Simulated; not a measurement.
How much do the gradients of MgF2 with Pb replacing Mg depend on the method?

Cell: a supercell of MgF2 (rutile type, P4_2/mnm) built from an entry of the Crystallography Open Database (COD), with the ions relaxed around the defect (PBE).

```cif
data_Mg11PbF24
_symmetry_space_group_name_H-M 'Pmmm'
_symmetry_Int_Tables_number 47
_cell_length_a 6.5407
_cell_length_b 6.5407
_cell_length_c 9.1560
_cell_angle_alpha 90.000
_cell_angle_beta 90.000
_cell_angle_gamma 90.000
loop_
_atom_site_label
_atom_site_type_symbol
_atom_site_symmetry_multiplicity
_atom_site_Wyckoff_symbol
_atom_site_fract_x
_atom_site_fract_y
_atom_site_fract_z
Pb Pb 1 a 0.0000 0.0000 0.0000
Mg2 Mg 2 q 0.0000 0.0000 0.3454
Mg4 Mg 1 f 0.5000 0.5000 0.0000
Mg5 Mg 2 t 0.5000 0.5000 0.3355
Mg7 Mg 2 s 0.5000 0.0000 0.1755
Mg8 Mg 1 d 0.5000 0.0000 0.5000
Mg10 Mg 2 r 0.0000 0.5000 0.1741
Mg11 Mg 1 g 0.0000 0.5000 0.5000
F13 F 2 i 0.3339 0.0000 0.0000
F14 F 4 w 0.3026 0.0000 0.3364
F16 F 2 k 0.8075 0.5000 0.0000
F17 F 4 x 0.7979 0.5000 0.3387
F19 F 4 v 0.5000 0.3040 0.1678
F20 F 2 p 0.5000 0.3006 0.5000
F22 F 4 u 0.0000 0.7851 0.2030
F23 F 2 n 0.0000 0.7997 0.5000
```

One atom of each set is listed.

First run. Level of theory: DFT, PBE, plane waves and PAW, scalar-relativistic, 420 eV cutoff, Γ-centred 3×3×2 k-points, Fermi–Dirac smearing 0.01 eV.

```csv
site,V_zz (10²¹ V/m²),η
Pb,-23.1,0.98
Mg2,0.68,0.85
Mg4,-0.71,0.71
Mg5,0.93,0.62
Mg7,-1.25,0.58
Mg10,-1.64,0.78
F13,4.23,0.37
F14,-5.10,0.28
F16,-3.88,0.26
F17,-5.37,0.44
F19,-4.55,0.42
F20,-5.11,0.39
F22,4.25,0.92
F23,4.38,0.91
```

Second run. The same atoms and settings, except that the functional is r2SCAN and the cutoff is 500 eV.

(1) Given the first result, estimate the second.

Answers

(1) 

| site | V_zz | η | change of V_zz |
| --- | --- | --- | --- |
| Pb | -22.4 | 0.95 | +0.68 |
| Mg2 | 0.71 | 0.86 | +0.03 |
| Mg4 | -0.69 | 0.66 | +0.02 |
| Mg5 | 0.92 | 0.69 | -0.01 |
| Mg7 | -1.25 | 0.54 | 0.00 |
| Mg10 | -1.72 | 0.71 | -0.08 |
| F13 | 4.48 | 0.14 | +0.25 |
| F14 | -4.95 | 0.25 | +0.15 |
| F16 | -3.65 | 0.20 | +0.23 |
| F17 | -5.24 | 0.42 | +0.13 |
| F19 | -4.37 | 0.40 | +0.18 |
| F20 | -4.96 | 0.36 | +0.15 |
| F22 | 4.21 | 0.79 | -0.04 |
| F23 | 4.22 | 0.88 | -0.16 |

The largest change of V_zz is on Pb, from -23.1 to -22.4. In per cent, |V_zz| changes by -3 on Pb, -3 to +5 on Mg, -6 to +6 on F (all sites that start above 0.5). Where |V_zz| stays above 0.1, η moves most on F13, from 0.37 to 0.14. The table leaves out 2 of the 16 sites, with |V_zz| up to 0.69; their tensors move by 0.03 at most along any direction. The statements above cover all sites.

The defect repeats with the cell of 36 atoms, so it feels its images: sites between two images don't show the values beside a lone defect, and zeros or small values of η there can come from the images' arrangement. F and Mg carry a gradient in the pure host already, so the values there aren't the defect's effect alone. The relaxation keeps the site symmetry mmm of the start, so the impurity can't leave its site; a start off the site could end lower. Spin–orbit coupling is left out, which by the program's warning shifts gradients at and beside heavy atoms such as Pb by some per cent, and by up to a factor of two.
For the first run: The cell keeps the host's lattice, where the PBE pressure is 12 GPa.
For the second run: The cell keeps the host's lattice, where the r2SCAN pressure is 7 GPa.

Cost: of two timed runs behind this (inputs of 36 atoms), the shorter took 1.9 min of wall time and the longer 3.7 min, on one thread of Arm Neoverse V2. Launch command: `dft run input.yaml --threads 1 --pin off --max-ram 3072MiB --backend cpu --events-out ev --progress --plain --runs-dir out`. The machines were shared, and the program was a development build.
